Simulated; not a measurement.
# Cs (Fm-3m): equation of state

How stiff is Cs in PBEsol, and what volume does it want? The cell is scaled to several volumes.

Everything below comes from runs of the program. Logs are shortened: lines on timing, memory, paths and dates and some standing lists are left out, and cuts for length are marked.

## (1) The crystal as given

It takes space group Fm-3m (No. 225, cubic). The conventional cell has a = 7.897 Å, b = 7.897 Å, c = 7.897 Å, α = 90.00°, β = 90.00°, γ = 90.00°.

This isn't the form of Cs at room conditions, which is bcc.

## (2) Equation of state, PBEsol

Potentials or basis: all-electron LAPW, scalar-relativistic.

No new run: the results of the series are fitted here.

Results:

```
Equilibrium volume : 110.54 Å³/atom (rough: see the caveat)
Bulk modulus       : 2.1 GPa (rough)
```

Energy against volume, from the lowest point:
```
volume (Å³/atom)  energy (meV/atom)
         115.718               0.00
         118.180               1.62
         120.642               3.76
         123.104               6.37
         125.566               9.40
         128.028              12.82
         130.490              16.59
```

Caveat: the minimum lies near or beyond the end of the volumes run.

Timing: the PBEsol equation of state behind this took 7.9 s of wall time on one thread of Intel Xeon Platinum 8488C (Sapphire Rapids). The host was shared with other jobs. The program was a development build.
